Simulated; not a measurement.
**LaAs squeezed and stretched**

A database entry relaxed whole under r2SCAN (Fm-3m):

```
La As
1.0
     0.00000    3.10002    3.10002
     3.10002    0.00000    3.10002
     3.10002    3.10002    0.00000
La As
1 1
Direct
  0.50000 0.50000 0.50000
  0.00000 0.00000 0.00000
```

The cell was scaled uniformly, its shape held, and the atoms relaxed at each volume with plane-wave PAW DFT (r2SCAN, 500 eV, 9×9×9 Γ-centred mesh, fermi-dirac occupations of width 0.100 eV; no spin, no spin-orbit coupling). One row is withheld.

| volume (Å³/atom) | energy over the lowest (meV/atom) | pressure (GPa) |
| --- | --- | --- |
| 28.004 | 26.0 | 4.85 |
| 28.600 | 11.2 | 3.07 |
| 29.196 | ? | ? |
| 29.791 | 0.0 | -0.01 |
| 30.387 | 2.4 | -1.33 |
| 30.983 | 9.6 | -2.53 |
| 31.579 | 20.9 | -3.61 |

Question: Fit the pressures of the other rows to the third-order Birch-Murnaghan form.

Answer: With f = [(V₀/V)^(2/3) − 1]/2 and P = 3B₀f(1 + 2f)^(5/2)[1 + 3(B₀′ − 4)f/2], least squares gives V₀ = 29.79 Å³ an atom, B₀ = 69.5 GPa and B₀′ = 4.0; the rows miss the fit by less than 0.01 GPa. The slope of the energies differs from these pressures by less than 0.05 GPa.

Question: What does the withheld row hold?

Answer: The fit gives 1.45 GPa at 29.196 Å³; the run gave 1.45 GPa and 2.7 meV an atom.

Caveats: the shape of the cell was held; 0 K, fixed nuclei; the symmetry was kept, and this need not be the phase that is stable at 0 K; one mesh for all volumes; pressure is positive in compression.

Cost: 8 timed runs behind this (inputs of 2 atoms) took 4.4 to 7.6 s of wall time each (median 4.9 s), on 2 threads of Intel Xeon 6975P-C (Granite Rapids). Launch command: `dft run input.yaml --threads 2 --pin off --max-ram 5632MiB --backend cpu --events-out ev --progress --plain --runs-dir out`. The hosts were shared, so the times are rough. The program was a development build.
